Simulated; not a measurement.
Crystal: NiTe2 (Melonite).

```
Te Ni
1.0
     3.86100    0.00000    0.00000
    -1.93050    3.34372    0.00000
     0.00000    0.00000    5.29700
Te Ni
2 1
Cartesian
  1.9305 1.1146 3.9727
  0.0000 2.2291 1.3242
  0.0000 0.0000 0.0000
```

Alike in all runs: program unnamed; functional PBE; potentials or basis built-in PAW; cutoff 420 eV (not typed: the program's choice for these potentials); k mesh 7 × 7 × 4; occupations fermi-dirac, width 0.05 eV.

The same cell was started in several ways:

| start | free energy over the lowest (meV/atom) | net moment (μB) | site or absolute moments (μB) | gap |
| --- | --- | --- | --- | --- |
| collinear spin, ferromagnetic start of up to 2 μB; fixed moment 2 | 304.7 | 2.00 | Te +0.28; Ni +0.79 | - |
| collinear spin, ferromagnetic start of up to 0.5 μB; fixed moment 0.5 | 22.5 | 0.50 | Te +0.05; Ni +0.26 | - |
| collinear spin, program default start; fixed moment 0 | 0.0 | 0.00 | - | - |
| collinear spin, ferromagnetic start of up to 1.5 μB; fixed moment 1.5 | 171.4 | 1.50 | Te +0.20; Ni +0.62 | - |
| collinear spin, ferromagnetic start of up to 1.2 μB; fixed moment 1.2 | 112.5 | 1.20 | Te +0.16; Ni +0.51 | - |
| collinear spin, ferromagnetic start of up to 0.8 μB; fixed moment 0.8 | 53.3 | 0.80 | Te +0.10; Ni +0.37 | - |
| collinear spin, ferromagnetic start of up to 0.2 μB; fixed moment 0.2 | 4.3 | 0.20 | Te +0.02; Ni +0.10 | - |
| collinear spin, ferromagnetic start of up to 1 μB; fixed moment 1 | 80.4 | 1.00 | Te +0.13; Ni +0.44 | - |

All polarised runs hold their moment fixed, so the table maps the energy against it. A still lower state may exist.

Caveats: the total moment is fixed, so each spin has its own Fermi level; a cell with one magnetic atom can't hold antiferromagnetic order, which such compounds often take (some runs).

Run times: 8 timed runs behind this (PBE single point; inputs of 3 atoms) needed 2.5 to 6.4 s of wall time each (median 5.2 s), on 2 threads of Arm Neoverse V2. Launch command: `dft run input.yaml --threads 2 --pin off --max-ram 5632MiB --backend cpu --events-out ev --progress --plain --runs-dir out`. The hosts were shared with other jobs. The program was a development build.
